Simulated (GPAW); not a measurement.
Runs of GPAW 26.7.0 on CdS (Greenockite). The structure is hexagonal, space group P6_3mc (No. 186). The conventional cell has a = 4.150 Å, b = 4.150 Å, c = 6.737 Å, α = 90.00°, β = 90.00°, γ = 120.00°. Around Cd (site symmetry 3m) lie 4 S at 2.53 to 2.54 Å. S (site symmetry 3m) has 4 Cd at 2.53 to 2.54 Å as nearest neighbours. 

```tsv
task	level	potentials or basis	cell	cutoff (eV)	maxiter	optimizer	fmax	max steps	target pressure	other keys	gap on the mesh (eV)	pressure (GPa)	largest force (eV/Å)
single point	PBE	GPAW PAW data sets (gpaw-data 1.2.1), pw	as given	900	50	-	-	-	-	several, not listed	1.17	(a)	(b)
relaxation of cell and atoms	revPBE+D3	the program's PAW data sets (release 1.2.1) made for this functional, pw	relaxed	600	150	FIRE	0.01 eV/Å	40	-	-	1.35	0.0	0.01
relaxation of cell and atoms	rSCAN	GPAW PAW data sets (gpaw-data 1.2.1), pw	relaxed to 20 GPa	600	150	FIRE	0.05 eV/Å	40	20 GPa	-	2.04	19.7	0.01
phonons	PBE+D4	GPAW PAW data sets (gpaw-data 1.2.1), newer versions, pw	relaxed	510	75	-	-	-	-	several, not listed	1.20	0.0	-
```

Alike in all rows: no spin polarisation; k mesh 5 × 5 × 3; smearing fermi-dirac 0.05 eV.

**Question.** Estimate the missing entries.

**Answer.** (a) 1.9; (b) 0.06.

Caveats: the real-space grid changes only in steps as the cell moves (some runs); the PAW data sets were made with another functional, which shifts forces and pressure a little (some runs); the cutoff is short for stress and forces, so pressures can be off by a GPa or more (some runs); the LO-TO splitting is left out (some runs); phonon bands are interpolated from a small supercell (some runs).

A k mesh can miss the band edges, and the runs leave out spin-orbit coupling on Cd.

Wall time of the runs: PBE single point (4 atoms), 29 s; revPBE+D3 cell relaxation (4 atoms), 4.7 min; PBE+D4 phonon run, 21 min; rSCAN cell relaxation (4 atoms), 25 min. They ran on one thread of Intel Xeon Platinum 8488C (Sapphire Rapids). The times give a sense of scale, and aren't a controlled comparison. The hosts were shared with other jobs, which can slow a run.
